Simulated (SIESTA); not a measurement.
The system is ZrO2.

```xyz
12
Lattice="5.2600 0.0000 0.0000 0.0000 5.0680 0.0000 0.0000 0.0000 5.0770" Properties=species:S:1:pos:R:3 pbc="T T T"
Zr    2.7878    3.7148    1.2692
Zr    2.4722    1.3532    3.8077
Zr    0.1578    1.3532    1.2692
Zr    5.1022    3.7148    3.8077
O     3.8345    2.3465    2.5385
O     1.4255    2.7215    0.0000
O     1.2045    2.7215    2.5385
O     4.0555    2.3465    0.0000
O     4.5289    4.7234    2.0003
O     0.7311    0.3446    4.5388
O     1.8989    0.3446    2.0003
O     3.3611    4.7234    4.5388
```

Measurements of this composition are mostly on another form, of space group No. 14.

Base run:

| Property | Result |
| --- | --- |
| Program | SIESTA 5.4.2 |
| Functional | PBE |
| Potentials or basis | PseudoDojo 0.4 standard (PBE files) |
| Basis | DZ (energy shift 0.003 Ry; two zetas on semicore shells) |
| Grid cutoff | 800 Ry |
| Energy shift | 0.003 Ry |
| k mesh | 4 × 4 × 4 |
| Occupations | fermi-dirac, width 0.05 eV |
| Spin | no spin polarisation |

Its results: band gap on the k mesh 3.69 eV, indirect (least direct gap 3.83 eV); pressure 11.9 GPa; largest force 0.369 eV/Å.

**Question.** After a change of settings the same cell gave: band gap on the k mesh 3.76 eV, indirect (least direct gap 3.89 eV); pressure 9.7 GPa; largest force 0.237 eV/Å. Which change was it?
A. basis from DZ (energy shift 0.003 Ry; two zetas on semicore shells) to SZP (energy shift 0.003 Ry)
B. basis from DZ (energy shift 0.003 Ry; two zetas on semicore shells) to TZDP (energy shift 0.003 Ry; two zetas on semicore shells)
C. basis from DZ (energy shift 0.003 Ry; two zetas on semicore shells) to DZP (energy shift 0.003 Ry; two zetas on semicore shells)
D. basis from DZ (energy shift 0.003 Ry; two zetas on semicore shells) to SZ (energy shift 0.003 Ry)

**Answer.** B.

Caveats: the basis of atomic orbitals isn't converged, which shifts pressures, moduli and gaps; the basis has no polarisation orbitals (some runs).

Cost: 7 timed runs behind this (PBE band structure; inputs of 12 atoms) needed 67 s to 9 min of wall time each (median 4.1 min), on one thread of Intel Xeon Platinum 8488C (Sapphire Rapids). Launch command of the longest: `siesta < ZrO2.fdf > ZrO2.out 2>&1`. The hosts were shared with other jobs.
